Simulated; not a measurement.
## One atom moved along a line in InGa₃N₄

Theory: DFT LDA, scalar-relativistic, plane waves, PAW. Cutoff 420 eV, Γ-centred 12×12×4 k-points, Gaussian smearing of 0.05 eV. No spin polarisation. Energies are free energies at this smearing, counted from the undisturbed cell; pressure is positive in compression.

The undisturbed cell (as given, not relaxed at this level; it stands at -10.2 GPa, and it needn't be the usual structure):

```
In Ga N
1.0
     3.30561    0.00000    0.00000
    -1.65280    2.86274    0.00000
     0.00000    0.00000   10.82516
In Ga N
1 3 4
Direct
  0.00000 0.00000 0.99853
  0.66667 0.33333 0.25949
  0.66667 0.33333 0.73801
  0.00000 0.00000 0.49822
  0.66667 0.33333 0.07996
  0.66667 0.33333 0.55597
  0.00000 0.00000 0.31644
  0.00000 0.00000 0.79518
```

Atom 7 (N) is moved by x along the Cartesian unit vector (0.000, -0.598, -0.802); the cell and all other atoms stay fixed. At -10 GPa the given cell is far from its own equilibrium, so these figures belong to a strongly strained crystal.

```
  x (Å)  ΔE (meV/cell) force along x on the moved atoms (eV/Å)
-0.2000          297.6                                     3.13
-0.1333          126.9                                     2.00
-0.0667           29.3                                     0.94
 0.0000            0.0                                    -0.06
 0.0333           10.3                                    -0.56
 0.0667           37.1                                    -1.05
 0.1000           80.4                                    -1.55
 0.1333          140.3                                    -2.05
 0.1667          217.6                                    -2.57
 0.2000          312.1                                    -3.11
```

Cost: 10 runs of about 8.5 core-minutes in all, on AMD EPYC 7R43 (Zen 3) (shared hosts).